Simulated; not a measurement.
TaSeS:

```
Ta Se S
1.0
     3.43333    0.00000    0.00000
    -1.71666    2.97335    0.00000
     0.00000    0.00000    6.39995
Ta Se S
1 1 1
Direct
  0.00000 0.00000 0.01060
  0.66667 0.33333 0.74391
  0.33333 0.66667 0.24549
```

The cell comes from a database or a generator and needn't be the stable form of this composition.

Base run:

```yaml
Program: an electronic-structure code
Functional: PBEsol
Potentials_or_basis: built-in PAW
Cutoff: 420 eV
Density_cutoff: 1680 eV
k_mesh: 9 × 9 × 4
Occupations: fermi-dirac, width 0.05 eV
Spin: no spin polarisation
Hubbard_terms: Ta d U = 6 eV
```

Its results: band gap on the k mesh none (metal or under the smearing width); pressure -1.5 GPa; largest force 0.332 eV/Å.

Problem. The run is repeated on the same cell with these changes: hubbard terms from Ta d U = 6 eV to Ta d U = 5 eV. What comes out?

Solution. Band gap on the k mesh none (metal or under the smearing width); pressure -2.1 GPa; largest force 0.346 eV/Å.

Caveats: this functional lacks dispersion, which binds the layers, so the pressure and a relaxed spacing across them are unreliable; U without spin polarisation on a metal has little footing; the PAW data sets come from PBE, with cores solved anew for the run's functional, which leaves a small shift of forces and pressure.

Not every run made on this cell is shown here.

Run times: of two timed runs behind this (PBEsol+U band structure; inputs of 3 atoms), the shorter took 23 s of wall time and the longer 25 s, on 2 threads of Intel Xeon at 2.5 GHz (Skylake/Cascade Lake). Launch command: `dft run input.yaml --threads 2 --pin off --max-ram 5632MiB --backend cpu --events-out ev --progress --plain --runs-dir out`. The hosts were shared, so the times are rough. The program was a development build.
